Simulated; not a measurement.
A plane-wave DFT run (scalar-relativistic PAW potentials unless the input names others): input and command.

```yaml
crystal:
  lattice:
    - [1.27676859, 0.0, 0.0]
    - [-0.6383843, 1.10571404, 0.0]
    - [0.0, 0.0, 2.15019935]
  atoms:
    - { symbol: Co, position: [0.6666666667, 0.3333333333, 0.259861], spin: 1.93 }
    - { symbol: Co, position: [0.3333333333, 0.6666666667, 0.740139], spin: 1.93 }
basis:
  ecutwfc: 420
kpoints:
  mp_grid: { grid: [24, 24, 12] }
hamiltonian:
  xc: pbe
scf:
  occupations: { method: gaussian, width: 0.15 }
  max_iter: 100
output:
  forces: true
  eigenvalues: true
  stress: true
magnetization:
  spin_polarized: true
```

```bash
dft run input.yaml --threads 1 --pin off --max-ram 2560MiB --backend cpu --events-out ev --progress --plain --runs-dir out
```

Abridged log:
```
Basis set: ecut = 420 eV, 67 PW (Γ), exchange–correlation on 18×18×30 points (8 copies of the dense FFT grid, shifted against one another)
Bands: 23, of which v1, the nominal top of the filled ones, is band 17 counted from 1 (16 counted from 0)
Symmetry: 12 space group operations
k-points: 667 of 6912
SCF iter   1: F=—  HF=-9344.015099 eV  |F-HF|=—  |Δ(HF+E_count)|=         —  Δρ=2.08e0 (↑1.17e0 ↓2.08e0) dr2=5.82e1  dr2_m=1.76e1  M=0.109 μB ∫|m|=0.109 μB  β_m=0.30  ethr=3.10e-3  ⟨swp⟩=1.0  Hψ=79056  notcnv=0
Mixer restart at iter 1: flushing history
SCF iter   2: F=—  HF=-9515.267560 eV  |F-HF|=—  |Δ(HF+E_count)|=    1.71e2  Δρ=1.41e0 (↑7.65e-1 ↓1.41e0) dr2=2.53e1  dr2_m=8.86e0  M=0.077 μB ∫|m|=0.077 μB  β_m=0.54  ethr=3.10e-3  ⟨swp⟩=5.4  Hψ=129217  notcnv=0  defer=1980
SCF iter   3: F=—  HF=-9837.263822 eV  |F-HF|=—  |Δ(HF+E_count)|=    3.22e2  Δρ=2.31e-1 (↑1.30e-1 ↓2.31e-1) dr2=5.77e-1  dr2_m=3.93e-1  M=0.021 μB ∫|m|=0.021 μB  β_m=0.72  ethr=3.10e-3  ⟨swp⟩=6.3  Hψ=149953  notcnv=0  defer=1976
SCF iter   4: F=—  HF=-9962.897807 eV  |F-HF|=—  |Δ(HF+E_count)|=    1.26e2  Δρ=5.90e-2 (↑5.73e-2 ↓5.90e-2) dr2=8.51e-2  dr2_m=2.26e-3  M=0.002 μB ∫|m|=0.002 μB  β_m=0.72  ethr=1.70e-3  ⟨swp⟩=4.2  Hψ=90685  notcnv=0  defer=1988
SCF iter   5: F=—  HF=-9981.767655 eV  |F-HF|=—  |Δ(HF+E_count)|=    1.89e1  Δρ=2.59e-2 (↑2.59e-2 ↓2.51e-2) dr2=9.12e-3  dr2_m=4.25e-5  M=0.000 μB ∫|m|=0.000 μB  β_m=0.86  ethr=2.50e-4  ⟨swp⟩=3.4  Hψ=74623  notcnv=0  defer=1989
SCF iter   6: F=—  HF=-9988.041829 eV  |F-HF|=—  |Δ(HF+E_count)|=    6.27e0  Δρ=9.75e-3 (↑9.59e-3 ↓9.75e-3) dr2=2.53e-3  dr2_m=7.08e-7  M=0.000 μB ∫|m|=0.000 μB  β_m=0.93  ethr=2.68e-5  ⟨swp⟩=3.1  Hψ=66505  notcnv=0  defer=1988
SCF iter   7: F=—  HF=-9988.213957 eV  |F-HF|=—  |Δ(HF+E_count)|=   1.72e-1  Δρ=1.34e-3 (↑1.34e-3 ↓1.34e-3) dr2=1.10e-4  dr2_m=7.19e-7  M=0.000 μB ∫|m|=0.000 μB  β_m=0.88  ethr=7.45e-6  ⟨swp⟩=2.9  Hψ=63721  notcnv=0  defer=1991
SCF iter   8: F=—  HF=-9988.218529 eV  |F-HF|=—  |Δ(HF+E_count)|=   4.57e-3  Δρ=1.79e-4 (↑1.79e-4 ↓1.61e-4) dr2=7.22e-7  dr2_m=2.28e-8  M=0.000 μB ∫|m|=0.000 μB  β_m=0.93  ethr=3.25e-7  ⟨swp⟩=4.6  Hψ=76856  notcnv=0  defer=1988
SCF iter   9: F=—  HF=-9988.218551 eV  |F-HF|=—  |Δ(HF+E_count)|=   2.24e-5  Δρ=3.35e-5 (↑3.07e-5 ↓3.35e-5) dr2=3.20e-8  dr2_m=3.05e-10  M=0.000 μB ∫|m|=0.000 μB  β_m=0.91  ethr=2.12e-9  ⟨swp⟩=6.0  Hψ=97071  notcnv=1  defer=1988
SCF iter  10: F=—  HF=-9988.218552 eV  |F-HF|=—  |Δ(HF+E_count)|=   1.06e-6  Δρ=5.48e-6 (↑5.22e-6 ↓5.48e-6) dr2=9.80e-10  dr2_m=6.34e-12  M=0.000 μB ∫|m|=0.000 μB  β_m=0.93  ethr=9.42e-11  ⟨swp⟩=4.1  Hψ=70739  notcnv=1  defer=1988
SCF iter  11: F=-9988.218552 eV  HF=-9988.218552 eV  |F-HF|=0.00e0  |Δ(HF+E_count)|=   3.72e-8  Δρ=4.57e-7 (↑4.57e-7 ↓4.18e-7) dr2=4.75e-12  dr2_m=7.51e-14  M=0.000 μB ∫|m|=0.000 μB  ethr=2.88e-12  ⟨swp⟩=13.9  Hψ=263665  notcnv=0
Error: refused after 11 iterations: one_centre_occupation = 2.53e0 (threshold 2.00e0); read on the Co atom at site 1 (counted from 0), in its partial waves of l = 1. The loop had accepted its state. The figure is how many electrons the atom's PAW partial-wave expansion lays in one spin orbital inside its sphere. Of a state that the partial waves describe, at an atom whose sphere does not reach far into another's, it is at most what a level can hold: about one, and more with the corrected tetrahedra; the threshold leaves room over one. Most likely the run has filled a ghost state, a level that  ...
```

The run was meant for a cell not far from equilibrium. What is wrong with this input?

The fault is a lattice far too small (lattice vectors times 0.529). Setting it back cures it. The SCF loop closed, but the program refused the state that it reached. A reference run of the cell with lattice vectors 2.4127 0.0000 0.0000; -1.2064 2.0895 0.0000; 0.0000 0.0000 4.0633 Å and the atoms in their places converged with pressure 16.06 GPa, largest force 0.627 eV/Å, no gap on the mesh.

The run took 24 s on 1 thread of Intel(R) Xeon(R) Platinum 8488C (Sapphire Rapids), on a shared host, peak memory 0.43 GiB.